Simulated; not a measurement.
Superlattices of relaxed bulk HfC (Fm-3m, 12.58 Å³/atom, gap on the mesh 0.00 eV) and ZrC in the same structure; m/n counts planes of the exchanged element, first for HfC. Cell and atoms are relaxed, and the formation energy counts from both relaxed end members.

Theory: DFT PBE, scalar-relativistic, plane waves, PAW.

Cutoff 420 eV, Gaussian smearing of 0.10 eV, energies at zero smearing, symmetry of each start kept, no spin polarisation.

| start | atoms | k mesh | formation energy (meV/atom) | volume (Å³/atom) |
| --- | --- | --- | --- | --- |
| 1/5 along [111] | 12 | 12×12×4 | 0.4 | 12.97 |
| 1/1 along [001] | 4 | 10×10×8 | 2.5 | 12.81 |
| 3/3 along [001] | 12 | 10×10×4 | 2.2 | 12.82 |
| 1/2 along [001] | 6 | 12×12×12 | 1.9 | 12.89 |

Zero in every row: gap on the mesh (eV).

Spin-orbit coupling is left out, which matters for the bands of heavy elements.

Small energy differences in metals hang on the k mesh (about 10 mJ/m² or 1 to 2 meV/atom on the mesh of the relaxation).

Cost: 4 runs of about 16 core-minutes in all, on Intel Xeon Platinum 8375C (Ice Lake) (shared hosts).